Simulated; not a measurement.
Crystal: LaSi3Ir.

```
Ir La Si
1.0
    -2.13900    2.13900    4.91500
     2.13900   -2.13900    4.91500
     2.13900    2.13900   -4.91500
Ir La Si
1 1 3
Cartesian
  0.0000 0.0000 6.4416
  0.0000 0.0000 0.0000
  0.0000 0.0000 4.0421
  2.1390 0.0000 2.5705
  0.0000 2.1390 2.5705
```

Base run:

| Quantity | Value |
| --- | --- |
| Program | unnamed code |
| Functional | revPBE |
| Potentials or basis | built-in PAW |
| Cutoff | 420 eV (not typed: the program's choice for these potentials) |
| k mesh | 9 × 9 × 9 |
| Occupations | fermi-dirac, width 0.05 eV |
| Spin | no spin polarisation |

Its results: band gap on the k mesh none (metal or under the smearing width); pressure 4.0 GPa; largest force 0.423 eV/Å.

**Question.** The run is repeated on the same cell with these changes: functional from revPBE to BLYP. What comes out?

**Answer.** Band gap on the k mesh none (metal or under the smearing width); pressure 9.1 GPa; largest force 0.429 eV/Å.

Caveats: spin-orbit coupling is left out, which moves the levels of the heavy elements; the PAW data sets come from PBE, with cores solved anew for the run's functional, which leaves a small shift of forces and pressure.

Wall time of the runs with 5 atoms in the input: BLYP band structure, 11 s; revPBE band structure, 14 s. They ran on 2 threads of Intel Xeon 6975P-C (Granite Rapids). Each time covers all that its run computed. The hosts were shared, so the times are rough. The program was a development build.
